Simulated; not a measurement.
Crystal: TiSeS.

```xyz
3
Lattice="3.4883 0.0000 0.0000 -1.7441 3.0209 0.0000 0.0000 0.0000 6.1819" Properties=species:S:1:pos:R:3 pbc="T T T"
Se    1.7441    1.0070    1.5035
Ti    0.0000    2.0140    6.0952
S     0.0000    0.0000    4.7651
```

The cell comes from a database or a generator and needn't be the stable form of this composition.

* Program: an electronic-structure code
* Task: relaxation of cell and atoms
* Functional: PBEsol
* Dispersion: D4
* Potentials or basis: built-in PAW
* Cutoff: 420 eV (not typed: the program's choice for these potentials)
* k mesh: 9 × 9 × 5
* Occupations: fermi-dirac, width 0.05 eV
* Spin: no spin polarisation

At the start: volume 21.71 Å³/atom.

**Question.** Where does the relaxation end?

**Answer.** It ends after 7 steps and the volume is 18.73 Å³/atom (-13.7 %); space group P3m1 (No. 156, to 0.05 Å).

Step by step:
```csv
step,energy change (eV),largest force (eV/Å),volume (Å³)
1,0.0000,0.1615,65.14
2,-0.0781,0.2930,56.34
3,-0.1072,0.0961,56.73
4,-0.1118,0.0493,55.77
5,-0.1127,0.0047,56.37
6,-0.1127,0.0028,56.19
7,-0.1120,0.0029,56.19
```

Final structure:
```
Se Ti S
1.0
     3.38402    0.00000    0.00000
    -1.69201    2.93065    0.00000
     0.00000    0.00000    5.66569
Se Ti S
1 1 1
Direct
  0.66667 0.33333 0.27007
  0.33333 0.66667 0.98543
  0.00000 0.00000 0.74450
```

Caveat: the plane-wave basis is chosen anew once the cell has moved, so the energies of steps on either side of that aren't comparable; the PAW data sets come from PBE, with cores solved anew for the run's functional, which leaves a small shift of forces and pressure.

The PBEsol+D4 cell relaxation behind this (3 atoms in its input) took 25 s of wall time on 2 threads of Arm Neoverse V2, with a peak memory of 0.42 GiB. Command: `dft run input.yaml --threads 2 --pin off --max-ram 5632MiB --backend cpu --events-out ev --progress --plain --runs-dir out`. The host was shared, so the time is rough. The program was a development build.
